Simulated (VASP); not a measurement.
Runs of VASP 6.6.1 on CdF2. Symmetry: I4mm, No. 107, tetragonal system. The conventional cell has a = 3.746 Å, b = 3.746 Å, c = 5.298 Å, α = 90.00°, β = 90.00°, γ = 90.00°. Cd (site symmetry 4mm) has 4 F at 2.13 Å as nearest neighbours. F (site symmetry 2mm) is surrounded by 2 Cd at 2.13 Å. 

| cell | gap on the mesh (eV) | pressure (GPa) | largest force (eV/Å) |
| --- | --- | --- | --- |
| atom 1 (Cd) moved by (-0.300, +0.000) A along y and z | (b) | 7.4 | (c) |
| atom 1 (Cd) moved by (-0.600, -0.300) A along y and z | 1.97 | 37.9 | 9.31 |
| atom 1 (Cd) moved by (-0.300, -0.300) A along y and z | 2.63 | 15.5 | 4.63 |
| atom 1 (Cd) moved by (-0.600, +0.000) A along y and z | (a) | 24.0 | 3.56 |

Alike in all rows: task single point; level LDA; potentials or basis VASP PAW LDA potentials, release 64 (Cd, F); no spin polarisation; k mesh 8 × 8 × 8; cutoff (eV) 520; smearing gaussian 0.05 eV.

Question: Estimate the missing entries.

Answer: (a) 2.13; (b) 2.82; (c) 1.97.

Caveats: forces of over 1 eV/Å show positions far from the minimum, so gaps and moduli don't describe the material at rest; so large a pressure means that the cell lies far from this level's equilibrium, or that cutoff or potentials fall short (some runs); the pressure on the cell as given is tens of GPa (some runs).

A k mesh can miss the band edges, and the runs leave out spin-orbit coupling on Cd.

Time and hardware: 4 timed runs behind this (LDA single point; inputs of 3 atoms) took 46 s to 2.1 min of wall time each, on one MPI rank of Intel Xeon Platinum 8375C (Ice Lake). Launch command: `mpirun -np 1 vasp_std > vasp.out`. The hosts were shared, so the times are rough.
